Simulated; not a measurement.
# Co (P6_3/mmc): energies of magnetic orders

An exercise on one series of results from a longer session: the logs are not shown, and one member is left open.

Program: an electronic-structure code. Level of theory: DFT PBE, scalar-relativistic, plane waves, PAW. These are calculated values, not measurements.

1 further run of the same task is left out (it didn't finish).

**Starting point**

The structure is hexagonal, space group P6_3/mmc (No. 194). Conventional cell: a = 2.494 Å, b = 2.494 Å, c = 4.030 Å, α = 90.00°, β = 90.00°, γ = 120.00°. Co (site symmetry -6m2) is surrounded by 12 Co at 2.48 to 2.49 Å.

Structure file:

```
CELL_PARAMETERS angstrom
2.49371 0.00000 0.00000
-1.24686 2.15962 0.00000
0.00000 0.00000 4.03009
ATOMIC_POSITIONS crystal
Co 0.33333 0.66667 0.25000
Co 0.66667 0.33333 0.75000
```

This cell comes from an earlier session at PBE: 10.852 Å³/atom at -0.02 GPa, on a 20×20×12 mesh.

The first run:

input.yaml

```yaml
crystal:
  lattice:
    - [2.4937131618, 0.0, 0.0]
    - [-1.2468565809, 2.1596189479, 0.0]
    - [0.0, 0.0, 4.0300901758]
  atoms:
    - { symbol: Co, position: [0.3333333333, 0.6666666667, 0.25], spin: 1.5 }
    - { symbol: Co, position: [0.6666666667, 0.3333333333, 0.75], spin: -1.5 }
basis:
  ecutwfc: 420
  ecutrho_ratio: 4
kpoints:
  mp_grid: { grid: [20, 20, 12] }
hamiltonian:
  xc: pbe
scf:
  occupations: { method: gaussian, width: 0.05 }
  lower_state_search: "off"
output:
  forces: true
  stress: true
  eigenvalues: true
  populations: true
magnetization:
  spin_polarized: true
```

Command:

```console
$ dft run input.yaml --threads 2 --pin off --max-ram 5120MiB --backend cpu --events-out ev --progress --plain --runs-dir out
```

Steps of the session up to this table: Antiferromagnetic, in the cell as typed; Ferromagnetic, larger cell; Antiferromagnetic, propagation vector (0, 0, 1/2); Antiferromagnetic, propagation vector (0, 1/2, 0); No spin polarisation.

One table of the session follows, with a row left open; its other results are not shown here.

It belongs to the step «The orders side by side». 

```
                                            order  above the lowest (meV/atom)  largest moment (μB)  pressure (GPa)
                                    ferromagnetic                            ?                    ?               ?
          antiferromagnetic, in the cell as typed                        231.8                 0.94            -6.7
antiferromagnetic, propagation vector (0, 0, 1/2)                        120.8                 1.51            -1.2
antiferromagnetic, propagation vector (0, 1/2, 0)                        238.4                 0.00           -11.3
                             no spin polarisation                        238.7                 0.00           -11.3
```

Q: Estimate the row for ferromagnetic from the others.

**Answer.** above the lowest (meV/atom): 0.0; largest moment (μB): 1.68; pressure (GPa): 0.0. In the column «above the lowest (meV/atom)» it is the lowest.

The first row is the run of the earlier session that started with parallel moments (-5126.1522 eV/atom).

Caveats from the session: Only these orders were tried, at zero temperature; the one found in experiment may not be among them. Warnings in the runs' records: negative dielectric reading, seeded moment not kept.

Wall-clock times, where recorded: PBE single point (6 runs, 2 to 4 atoms), 3.1 to 57 s each; PBE cell relaxation (2 atoms), 57 s. They ran on 2 threads of AMD EPYC 7R43 (Zen 3). This isn't a like-for-like benchmark. The hosts were shared, and the program was a development build.
